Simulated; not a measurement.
# Cd2SeS: the effect of functional

Cd2SeS:

```
CELL_PARAMETERS angstrom
4.20992 0.00000 0.00000
-2.10496 3.64590 0.00000
0.00000 0.00000 6.86482
ATOMIC_POSITIONS crystal
Cd 0.33333 0.66667 0.00964
Cd 0.00000 0.00000 0.49023
Se 0.33333 0.66667 0.62575
S 0.00000 0.00000 0.12238
```

The cell comes from a database or a generator and needn't be the stable form of this composition.

The cell isn't the ideal one: volume scaled by 0.94.

Alike in all runs:

```yaml
Program: an electronic-structure code
Task: single point
Potentials_or_basis: all-electron LAPW, scalar-relativistic
Cutoff: 259 eV (chosen from the basis error)
Basis_error_allowed: 0.002 eV/atom
k_mesh: 7 × 7 × 4
Occupations: fermi-dirac, width 0.05 eV
Spin: no spin polarisation
```

Q: One run gave: gap on the mesh 0.69 eV; pressure 0.1 GPa; largest force 0.06 eV/Å. Which functional did it use?
A. r2SCAN
B. LDA
C. PBEsol

A: C.

```tsv
functional	gap on the mesh (eV)	pressure (GPa)	largest force (eV/Å)
LDA	0.55	-2.0	0.05
PBEsol	0.69	0.1	0.06
r2SCAN	1.30	1.7	0.06
```

Wall times with 4 atoms in the input: PBEsol single point, 32 s on 2 threads of Arm Neoverse V2; LDA single point, 38 s on 2 threads of Arm Neoverse V1; r2SCAN single point, 47 s on 2 threads of Arm Neoverse V1. Each time covers all that its run computed. The hosts were shared, so the times are rough. The program was a development build.
